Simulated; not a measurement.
Runs of the program on EuZn. The structure is cubic, space group Pm-3m (No. 221). Conventional cell: a = 3.808 Å, b = 3.808 Å, c = 3.808 Å, α = 90.00°, β = 90.00°, γ = 90.00°. Around Eu (site symmetry m-3m) lie 8 Zn at 3.30 Å. Around Zn (site symmetry m-3m) lie 8 Eu at 3.30 Å.

```tsv
task	level	potentials or basis	spin	U	k mesh	cutoff (eV)	smearing	driver	hubbard projectors	conventional	double counting	atoms under strain	gap on the mesh (eV)	pressure (GPa)	moment (μB)
projected density of states	PBEsol+D3(BJ)	built-in PAW	collinear, random start	-	7 × 7 × 7	420	methfessel-paxton 0.025 eV	chain	-	-	-	-	none	-6.0	6.90
elastic constants	LDA+U	built-in PAW	collinear, ferromagnetic start	Eu f U = 8 eV	5 × 5 × 5	420	fermi-dirac 0.05 eV	chain	all-electron-atomic	yes	fll (the default)	relaxed	none	(a)	7.19
projected density of states	PBEsol+D3(BJ)	built-in PAW	collinear, random start	-	7 × 7 × 7	420	methfessel-paxton 0.025 eV	-	-	-	-	-	none	-6.0	6.90
optical spectrum	exchange-only PBE	JTH PAW	collinear, ferromagnetic start	-	7 × 7 × 7	1080	gaussian 0.01 eV	chain	-	yes	-	-	none	-	7.51
```

Alike in all rows: cell as given.

Problem. Fill in the values left out.

Solution. (a) -3.7.

Caveats: spin-orbit coupling is left out, which moves the levels of the heavy elements; without U or exact exchange the f levels are misplaced, which can close gaps and shift moments and volumes (some runs); pairwise dispersion overbinds metals, which lowers pressure and volume (some runs); the magnetic or orbital state may not be the lowest (some runs); the cell is more than 3 GPa from zero pressure, which shifts response properties (some runs); elastic constants of metals need much finer meshes, so these are rough (some runs); the PAW data sets come from PBE, with cores solved anew for the run's functional, which leaves a small shift of forces and pressure (some runs).

A k mesh can miss the band edges, and the runs leave out spin-orbit coupling on Eu.

A gap of «none» marks a metal or a gap under the smearing width.

Runs at the PBE level aren't shown here.

Time and hardware: 4 timed runs behind this (inputs of 2 atoms) took 7 s to 4.1 min of wall time each, on 2 threads of Arm Neoverse V1. Among them: LDA+U elastic-constant run, 14 s. The hosts were shared with other jobs. The program was a development build.
